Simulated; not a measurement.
The system is NiTe2 (Melonite).

```
Te Ni
1.0
     3.86100    0.00000    0.00000
    -1.93050    3.34372    0.00000
     0.00000    0.00000    5.29700
Te Ni
2 1
Cartesian
  1.9305 1.1146 3.9727
  0.0000 2.2291 1.3242
  0.0000 0.0000 0.0000
```

Base run:

* Program: an electronic-structure code
* Functional: PBE
* Potentials or basis: built-in PAW
* Cutoff: 420 eV (not typed: the program's choice for these potentials)
* k mesh: 7 × 7 × 4
* Occupations: fermi-dirac, width 0.05 eV
* Spin: collinear spin, ferromagnetic start
* Starting moments: [0.0, 0.0, 2.0] μB
* Fixed moment: 2 μB

Its results: pressure 4.3 GPa; site moments Te +0.28; Ni +0.79 μB; largest force 0.495 eV/Å.

Task: The run is repeated on the same cell with these changes: fixed moment from 2 μB to 1 μB; moments at the start from [0.0, 0.0, 2.0] to [0.0, 0.0, 1.0]. What comes out?

Result: Pressure 1.7 GPa; site moments Te +0.13; Ni +0.44 μB; largest force 0.129 eV/Å.

Caveats: the total moment is fixed, so each spin has its own Fermi level; a cell with one magnetic atom can't hold antiferromagnetic order, which such compounds often take; the thresholds are loose for stress.

Of two timed runs behind this (PBE single point; inputs of 3 atoms), the shorter took 4.9 s of wall time and the longer 5.4 s, on 2 threads of Arm Neoverse V2. Launch command: `dft run input.yaml --threads 2 --pin off --max-ram 5632MiB --backend cpu --events-out ev --progress --plain --runs-dir out`. The hosts were shared, and the program was a development build.
